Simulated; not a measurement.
YbMn2Sb2:

```
Yb Sb Mn
1.0
     4.52200    0.00000    0.00000
    -2.26100    3.91617    0.00000
     0.00000    0.00000    7.43900
Yb Sb Mn
1 2 2
Direct
  0.00000 0.00000 0.00000
  0.66667 0.33333 0.74000
  0.33333 0.66667 0.26000
  0.66667 0.33333 0.38000
  0.33333 0.66667 0.62000
```

Base run:

| Property | Result |
| --- | --- |
| Program | unnamed code |
| Functional | PBEsol |
| Potentials or basis | built-in PAW |
| Cutoff | 420 eV |
| Density cutoff | 1680 eV |
| k mesh | 5 × 5 × 3 |
| Occupations | fermi-dirac, width 0.05 eV |
| Spin | non-collinear spin, ferromagnetic start, spin-orbit coupling |
| Starting moments | [[0.577, 0.577, 0.577], [0.0, 0.0, 0.0], [0.0, 0.0, 0.0], [2.309, 2.309, 2.309], [2.309, 2.309, 2.309]] μB |

Its results: band gap on the k mesh none (metal or under the smearing width); pressure -4.6 GPa; net moment 8.36 μB per cell; largest force 0.411 eV/Å.

The run is repeated on the same cell with these changes: functional from PBEsol to PBE. What comes out?

Band gap on the k mesh none (metal or under the smearing width); pressure -1.8 GPa; net moment 8.37 μB per cell; largest force 0.541 eV/Å.

PBE binds less tightly than PBEsol, so the same cell stands under more pressure.

Caveats: without U or exact exchange the f levels are misplaced, which can close gaps and shift moments and volumes; only a ferromagnetic start was run, and an antiferromagnetic order may lie lower in energy; the PAW data sets come from PBE, with cores solved anew for the run's functional, which leaves a small shift of forces and pressure (some runs).

Not every run made on this cell is shown here.

Wall time of the runs with 5 atoms in the input: PBEsol band structure with spin-orbit coupling, 3.4 min on 2 threads of AMD EPYC 9R45 (Zen 5); PBE band structure with spin-orbit coupling, 8.3 min on 2 threads of Intel Xeon Platinum 8488C (Sapphire Rapids). Launch command: `dft run input.yaml --threads 2 --pin off --max-ram 5632MiB --backend cpu --events-out ev --progress --plain --runs-dir out`. This isn't a like-for-like benchmark. The hosts were shared, so the times are rough. The program was a development build.
